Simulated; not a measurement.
**ZrTi: convergence with k mesh**

Input of the first run (k mesh 3 × 3 × 2); the others differ in this setting and in those tied to it:

Contents of input.yaml:

```yaml
crystal:
  lattice:
    - [3.1089941869, 0.0, 0.0]
    - [-1.5544970934, 2.6924679461, 0.0]
    - [0.0, 0.0, 4.920467]
  atoms:
    - { symbol: Zr, position: [-0.001324, 0.004204, -0.005757] }
    - { symbol: Ti, position: [0.337293, 0.662212, 0.500047] }
hamiltonian:
  xc: r2scan
  pseudopotentials: { kind: nc, accuracy: stringent }
kpoints:
  mp_grid: { grid: [3, 3, 2] }
scf:
  occupations: { method: fermi_dirac, width: 0.1 }
output:
  forces: true
  stress: true
  eigenvalues: true
```

Potentials or basis: PseudoDojo stringent (PBE files).

The run is started by

```console
$ dft run input.yaml --threads 2 --pin off --max-ram 5632MiB --backend cpu --events-out ev --progress --plain --runs-dir out
```

The cell isn't the ideal one: atoms moved at random, drawn with an rms of 0.05 Å.

The cell comes from a database or a generator and needn't be the stable form of this composition.

Hardware: 2 threads of Arm Neoverse V2, with other jobs on the host.

```
     k mesh  energy less the tightest run, at zero smearing (meV/atom)  pressure (GPa)  largest force (eV/Å)  SCF cycles  CPU time (s)  peak memory (GiB)
  3 × 3 × 2                                                     -52.28           -2.61                 0.139          12            15               0.51
  4 × 4 × 2                                                      15.26           -1.02                 0.156          10            17               0.54
  5 × 5 × 3                                                       1.27           -0.88                 0.112          11            27               0.58
  6 × 6 × 3                                                      16.71           -0.35                 0.095          10            34               0.61
  7 × 7 × 4                                                      -0.63           -0.80                 0.105          11            59               0.67
  9 × 9 × 5                                                      -0.09           -0.91                 0.105          10           100               0.85
11 × 11 × 6                                                      -0.32           -0.85                 0.104          10           170                1.1
13 × 13 × 8                                                       0.33           -0.85                 0.103          10           300                1.6
16 × 16 × 9                                                       0.00           -0.86                 0.104          10           510                2.5
```

Against the tightest run, the energy stays within 1 meV/atom from 7 × 7 × 4 on; the pressure stays within 0.1 GPa from 7 × 7 × 4 on; the largest force stays within 0.005 eV/Å from 7 × 7 × 4 on. Meshes of other sizes hit other points, so gaps and Fermi surfaces needn't settle smoothly. The tightest run that finished is the yardstick and may itself not be fully converged.

Caveat, for the tightest run too: the meta-GGA runs on potentials made for a GGA; the potentials were made for another functional, which shifts forces and pressure.
